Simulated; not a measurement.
A run of the program:

File input.yaml:

```yaml
crystal:
  lattice:
    - [3.415326, 0.0, 0.0]
    - [0.0, 3.415326, 0.0]
    - [0.0, 0.0, 3.415326]
  atoms:
    - { symbol: Mg, position: [0.5, 0.5, 0.5] }
    - { symbol: Li, position: [0.0, 0.0, 0.0] }
hamiltonian:
  xc: pbesol
  pseudopotentials: { kind: paw }
kpoints:
  mp_grid: { grid: [8, 8, 8] }
scf:
  occupations: { method: fermi_dirac, width: 0.05 }
output:
  forces: true
  stress: true
  eigenvalues: true
relax:
  f_tol: 0.01
  max_steps: 40
  cell: { stress_tol: 0.05, p_target: 10.0 }
```

Potentials or basis: built-in PAW.

Run with:

```console
$ dft run input.yaml --threads 2 --pin off --max-ram 5632MiB --backend cpu --events-out ev --progress --plain --runs-dir out
```

Hardware: 2 threads of Arm Neoverse V2, on a shared host.

Q: How long does it take, and how much memory?

A: It took 3.4 s on 2 threads of Arm Neoverse V2, on a shared host, peak memory 0.28 GiB. Counts: scf iterations 27, plane waves 619, k points 35, bands 11, ion steps 6.
